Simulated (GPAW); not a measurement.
Here is a GPAW 26.7.0 calculation.

The input run.py:

```python
from ase import Atoms
from ase.filters import FrechetCellFilter
from ase.io import write
from ase.optimize import BFGS
from ase.units import GPa
from gpaw import GPAW, PW, setup_paths

setup_paths.insert(0, '.')

atoms = Atoms(['As'],
              cell=[[2.7036817444, 0.0, 0.0],
                    [0.0, 2.7036817444, 0.0],
                    [0.0, 0.0, 2.7036817444]],
              scaled_positions=[[0.5, 0.5, 0.5]],
              pbc=True)

calc = GPAW(mode=PW(600),
            xc='PBEsol',
            kpts={'size': (10, 10, 10), 'gamma': True},
            occupations={'name': 'fermi-dirac', 'width': 0.05},
            nbands=9,
            convergence={'density': 1e-05, 'forces': 0.0001},
            maxiter=150,
            txt='gpaw.txt')
atoms.calc = calc
opt = BFGS(FrechetCellFilter(atoms, scalar_pressure=30 * GPa), trajectory='relax.traj', logfile='-')
done = opt.run(fmax=0.02, steps=60)
calc.write('gs.gpw')
write('result.traj', atoms)
print('Converged:', done)
print('Cell:', atoms.cell.cellpar().round(4))
print('Volume:', round(atoms.get_volume(), 4))
print(atoms.get_scaled_positions().round(5))
```

Potentials or basis: PAW data sets generated in the run's folder for this functional, pw.

Launch:

```sh
$ gpaw-setup -f PBEsol As
$ OMP_NUM_THREADS=1 python run.py
```

(1) Predict the relaxed cell.

(2) What does it give for the band gap on the k mesh?

(3) Estimate the space group after relaxing (to 0.05 Å).

Answers

(1) a = 2.508 Å, b = 2.508 Å, c = 2.508 Å, α = 90.00°, β = 90.00°, γ = 90.00°.

(2) none (metal or under the smearing width).

(3) Pm-3m (No. 221).

Caveat: the real-space grid changes only in steps as the cell moves.

Time and hardware: the PBEsol cell relaxation behind this took 21 s of wall time on one thread of Arm Neoverse V1. The host was shared, so the time is rough.
